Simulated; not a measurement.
# Br on a Te site in Te2Mo

Method: DFT PBE, scalar-relativistic, plane waves, PAW. (420 eV cutoff, 1×1×1 k-mesh, Gaussian smearing of 0.01 eV, collinear spin in charge 0 alone)

Host crystal, relaxed:

```yaml
crystal:
  lattice:
    - [3.55666, 0.00000, 0.00000]
    - [-1.77833, 3.08016, 0.00000]
    - [0.00000, 0.00000, 15.33161]
  atoms:
    - { symbol: Te, position: [0.33333, 0.66667, 0.63207] }
    - { symbol: Te, position: [0.66667, 0.33333, 0.13207] }
    - { symbol: Te, position: [0.66667, 0.33333, 0.36793] }
    - { symbol: Te, position: [0.33333, 0.66667, 0.86793] }
    - { symbol: Mo, position: [0.33333, 0.66667, 0.25000] }
    - { symbol: Mo, position: [0.66667, 0.33333, 0.75000] }
```

Supercell of 42 atoms, rows in host cell vectors: -2 -3 0; 3 1 0; 0 0 1. Atoms relax at the host's cell from a start displaced at random by 0.06 Å near the defect, so other minima may exist. The cell is small, so energies carry finite-size errors of tenths of an eV. The zone centre alone is far too coarse a mesh for this cell, so the numbers show that error and aren't the defect's converged properties. The host's Kohn–Sham gap is 0.97 eV.

Spin-orbit coupling is left out, which matters for the bands and energies of heavy elements.

Defect: Br on a Te site, charge +1.

Command:

```bash
dft run input.yaml --threads 4 --pin off --max-ram 8192MiB --backend cpu --events-out ev --progress --plain --runs-dir out
```

The input:

```yaml
crystal:
  lattice:
    - [-1.778331636, -9.240482239, 0.0]
    - [8.8916581802, 3.0801607463, 0.0]
    - [0.0, 0.0, 15.3316103979]
  atoms:
    - { symbol: Br, position: [0.4798359582, 0.1026461578, 0.6333159737] }
    - { symbol: Te, position: [0.6187776891, 0.5198962873, 0.6322936379] }
    - { symbol: Te, position: [0.1880094489, 0.2357676808, 0.6315780894] }
    - { symbol: Te, position: [0.7580446231, 0.9532652494, 0.6324858504] }
    - { symbol: Te, position: [0.3361464883, 0.6670091537, 0.6317358861] }
    - { symbol: Te, position: [0.9049303195, 0.383889071, 0.6315558562] }
    - { symbol: Te, position: [0.0522887604, 0.8136798071, 0.6322816138] }
    - { symbol: Te, position: [0.6670248936, 0.3334723592, 0.1314300981] }
    - { symbol: Te, position: [0.8097417177, 0.762106736, 0.1319320734] }
    - { symbol: Te, position: [0.3811266408, 0.4764308622, 0.1316133761] }
    - { symbol: Te, position: [0.9526666499, 0.1907096435, 0.1315948349] }
    - { symbol: Te, position: [0.5238381551, 0.9048459895, 0.131432092] }
    - { symbol: Te, position: [0.0953912028, 0.6191557117, 0.1315966498] }
    - { symbol: Te, position: [0.2383654863, 0.0480125691, 0.1314476049] }
    - { symbol: Te, position: [0.6667338074, 0.3330405321, 0.3681099463] }
    - { symbol: Te, position: [0.8097409663, 0.7621057887, 0.3677620223] }
    - { symbol: Te, position: [0.3811590087, 0.4763842493, 0.3680663689] }
    - { symbol: Te, position: [0.9525853341, 0.1906713941, 0.3680852551] }
    - { symbol: Te, position: [0.523698546, 0.9051321932, 0.3680980759] }
    - { symbol: Te, position: [0.0954373139, 0.6192345692, 0.368082881] }
    - { symbol: Te, position: [0.2388012249, 0.0481606965, 0.3680869089] }
    - { symbol: Te, position: [0.4764588544, 0.0961085035, 0.8767534761] }
    - { symbol: Te, position: [0.6210032318, 0.5201992649, 0.8655834348] }
    - { symbol: Te, position: [0.1892045575, 0.2354526472, 0.8676621302] }
    - { symbol: Te, position: [0.7561297294, 0.9510179834, 0.8653372617] }
    - { symbol: Te, position: [0.3364623083, 0.6685472551, 0.8674949045] }
    - { symbol: Te, position: [0.9034269073, 0.3826101668, 0.8676862847] }
    - { symbol: Te, position: [0.0519848963, 0.8155541284, 0.8655656217] }
    - { symbol: Mo, position: [0.4764366273, 0.0954521253, 0.2495906067] }
    - { symbol: Mo, position: [0.6189017257, 0.5233488736, 0.2498482397] }
    - { symbol: Mo, position: [0.1907682026, 0.2384449276, 0.2498680561] }
    - { symbol: Mo, position: [0.7618449994, 0.9529677949, 0.2498463251] }
    - { symbol: Mo, position: [0.3333797934, 0.6668443188, 0.2498679571] }
    - { symbol: Mo, position: [0.9050284167, 0.3810402773, 0.249870186] }
    - { symbol: Mo, position: [0.0484649531, 0.8099620614, 0.2498489478] }
    - { symbol: Mo, position: [0.6576145596, 0.3178354235, 0.749851452] }
    - { symbol: Mo, position: [0.8100207502, 0.7620389581, 0.7486193065] }
    - { symbol: Mo, position: [0.3808134568, 0.472468107, 0.7498186235] }
    - { symbol: Mo, position: [0.9494033758, 0.1915149101, 0.7497832518] }
    - { symbol: Mo, position: [0.5175688033, 0.9168551462, 0.7486612397] }
    - { symbol: Mo, position: [0.0989020927, 0.6225757206, 0.7497989917] }
    - { symbol: Mo, position: [0.2528498548, 0.0502143649, 0.7477821821] }
  host:
    lattice:
      - [3.5566632721, 0.0, 0.0]
      - [-1.778331636, 3.0801607463, 0.0]
      - [0.0, 0.0, 15.3316103979]
    atoms:
      - { symbol: Te, position: [0.3333333333, 0.6666666667, 0.6320701678] }
      - { symbol: Te, position: [0.6666666667, 0.3333333333, 0.1320701678] }
      - { symbol: Te, position: [0.6666666667, 0.3333333333, 0.3679298322] }
      - { symbol: Te, position: [0.3333333333, 0.6666666667, 0.8679298322] }
      - { symbol: Mo, position: [0.3333333333, 0.6666666667, 0.25] }
      - { symbol: Mo, position: [0.6666666667, 0.3333333333, 0.75] }
total_charge: 1
basis:
  ecutwfc: 420
  xc_grid: 2
kpoints:
  mp_grid: { grid: [1, 1, 1], shift: [0.0, 0.0, 0.0] }
hamiltonian:
  xc: pbe
scf:
  occupations: { method: gaussian, width: 0.01 }
output:
  forces: true
  stress: false
  eigenvalues: true
  charged_corrections:
    defect_position: [0.47619048, 0.0952381, 0.63207017]
    epsilon: [[19.94, 0.0, 0.0], [0.0, 19.94, 0.0], [0.0, 0.0, 6.4743]]
relax:
  adjacent_minimum: "off"
  f_tol: 0.025
  max_steps: 45
```

From the output:

```
Warning: RAYON_NUM_THREADS=4 ignored (pool sized by the plan → 4); use --threads N
Crystal: 42 atoms, lattice volume = 1175.715 Å³
Basis set: ecut = 420 eV, 22971 PW (Γ), exchange–correlation on 128×128×216 points (8 copies of the dense FFT grid, shifted against one another)
Bands: 381, of which v1, the nominal top of the filled ones, is band 317 counted from 1 (316 counted from 0)
Symmetry: 1 space group operations
Space group: P1 (ITA 1), of the structure as read, at distance tolerance 1.1e-4 Å
k-points: 1
relax step   1: F+E_penalty+E_count = -260649.68084928 eV  Δ(F+E_penalty+E_count) = +0.000e0 eV  max|allowed force component| = 5.478e-1 eV/Å  Δτ_max = 0.0000 Å
relax step   2: F+E_penalty+E_count = -260649.73459820 eV  Δ(F+E_penalty+E_count) = -5.375e-2 eV  max|allowed force component| = 5.897e-1 eV/Å  Δτ_max = 0.1979 Å
relax step   3: F+E_penalty+E_count = -260649.83583562 eV  Δ(F+E_penalty+E_count) = -1.012e-1 eV  max|allowed force component| = 4.435e-2 eV/Å  Δτ_max = 0.0649 Å
relax step   4: F+E_penalty+E_count = -260649.83705189 eV  Δ(F+E_penalty+E_count) = -1.216e-3 eV  max|allowed force component| = 1.573e-2 eV/Å  Δτ_max = 0.0130 Å
SCF converged after 9 iterations
Free energy (F): -260649.837052 eV
E sigma→0 (E₀):  -260649.837052 eV
Fermi energy:    10.696698 eV
```

The relaxation gained 0.16 eV in 4 steps. The run took 70 s on 4 threads of Intel(R) Xeon(R) Processor @ 2.70GHz (shared host), peak memory 1.7 GiB.